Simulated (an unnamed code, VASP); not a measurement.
**Two plane-wave programs on SiRu**

```
Ru Si
1.0
     2.91612    0.00000    0.00000
     0.00000    2.91612    0.00000
     0.00000    0.00000    2.91612
Ru Si
1 1
Direct
  0.00000 0.00000 0.00000
  0.50000 0.50000 0.50000
```

The cell comes from a database or a generator and needn't be the stable form of this composition.

Alike in both runs: task single point; functional PBE; k mesh 9 × 9 × 9; occupations fermi-dirac, width 0.05 eV; non-collinear spin, spin-orbit coupling.

|  | VASP | unnamed code |
| --- | --- | --- |
| version | VASP 6.6.1 | unnamed code |
| potentials or method | VASP PAW PBE potentials, release 64 (Ru_pv, Si) | unnamed-code PAW |
| plane-wave cutoff (eV) | 520 | 420 |
| valence electrons in the cell | 18 | 20 |

|  | VASP | unnamed code | unnamed code less VASP |
| --- | --- | --- | --- |
| gap on the k mesh at the Fermi level (eV) | none | none | - |
| pressure (GPa) | 5.8 | 5.8 | -0.09 |
| net moment per atom (μB) | 0.00 | 0.00 | 0.000 |

A gap of «none» marks a metal or a gap that the smearing closes. The two sets of potentials don't hold the same shells in valence.

Run times:

|  | VASP | unnamed code |
| --- | --- | --- |
| wall time | not given | 1.9 s |
| run on | 1 core | 2 threads |
| processor | Intel Xeon Platinum 8488C (Sapphire Rapids) | Arm Neoverse V1 |
| launch command | `mpirun -np 1 vasp_ncl > vasp.out` | `dft run input.yaml --threads 2 --pin off --max-ram 5120MiB --backend cpu --events-out ev --progress --plain --runs-dir out` |

Each run was timed once on a shared host, so it is rough. A time includes anything else that the run computed. The unnamed code was a development build.
